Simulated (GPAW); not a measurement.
Write an ASE script for GPAW 26.7.0 that does the following.

```
Task                : relaxation of cell and atoms
Functional          : PW91
Dispersion          : D4
Potentials or basis : PAW data sets generated in the run's folder for this functional
Cutoff              : 800 eV
Basis               : pw
k mesh              : 7 × 7 × 4
Occupations         : fermi-dirac, width 0.05 eV
Spin                : no spin polarisation
Maxiter             : 150
Optimizer           : FIRE
Fmax                : 0.01 eV/Å
Max steps           : 100
```

The structure of AlN lies in AlN.cif:

```cif
data_AlN
_cell_length_a 3.11300000
_cell_length_b 3.11300000
_cell_length_c 4.98100000
_cell_angle_alpha 90.00000000
_cell_angle_beta 90.00000000
_cell_angle_gamma 120.00000000
_space_group_name_H-M_alt 'P1'
_space_group_name_Hall 'P 1'
_space_group_IT_number 1
loop_
_space_group_symop_operation_xyz
'x,y,z'
loop_
_atom_site_label
_atom_site_type_symbol
_atom_site_symmetry_multiplicity
_atom_site_Wyckoff_symbol
_atom_site_fract_x
_atom_site_fract_y
_atom_site_fract_z
_atom_site_occupancy
Al1 Al 1 a 0.6666666667 0.3333333333 0.5000000000 1
Al2 Al 1 a 0.3333333333 0.6666666667 0.0000000000 1
N1 N 1 a 0.6666666667 0.3333333333 0.8800000000 1
N2 N 1 a 0.3333333333 0.6666666667 0.3800000000 1
```

The input as run:

run.py

```python
from ase.calculators.mixing import SumCalculator
from ase.filters import FrechetCellFilter
from ase.io import read, write
from ase.optimize import FIRE
from dftd4.ase import DFTD4
from gpaw import GPAW, PW, setup_paths

setup_paths.insert(0, '.')

atoms = read('AlN.cif')

calc = GPAW(mode=PW(800),
            xc='GGA_X_PW91+GGA_C_PW91',
            kpts={'size': (7, 7, 4), 'gamma': True},
            occupations={'name': 'fermi-dirac', 'width': 0.05},
            nbands=18,
            convergence={'density': 1e-05, 'energy': 1e-05},
            maxiter=150,
            txt='gpaw.txt')
atoms.calc = SumCalculator([calc, DFTD4(method='pw91')])
opt = FIRE(FrechetCellFilter(atoms), trajectory='relax.traj', logfile='-')
done = opt.run(fmax=0.01, steps=100)
calc.write('gs.gpw')
write('result.traj', atoms)
print('Converged:', done)
print('Cell:', atoms.cell.cellpar().round(4))
print('Volume:', round(atoms.get_volume(), 4))
print(atoms.get_scaled_positions().round(5))
```

Potentials or basis: PAW data sets generated in the run's folder for this functional, pw.

Run with:

```bash
$ gpaw-setup -f GGA_X_PW91+GGA_C_PW91 Al N
$ OMP_NUM_THREADS=1 python run.py
```

It gave:

The energy gained by relaxing is 0.3 meV/atom and the ionic steps are 9. The pressure after relaxing is 0.0 GPa, the largest force after relaxing is 0.006 eV/Å and the band gap on the k mesh is 4.24 eV, direct. The dispersion energy per atom is -0.254 eV.

Caveat: the real-space grid changes only in steps as the cell moves.

Run time: 4.6 min on 1 thread of Arm Neoverse V1, with other jobs on the host, peak memory 0.35 GiB.
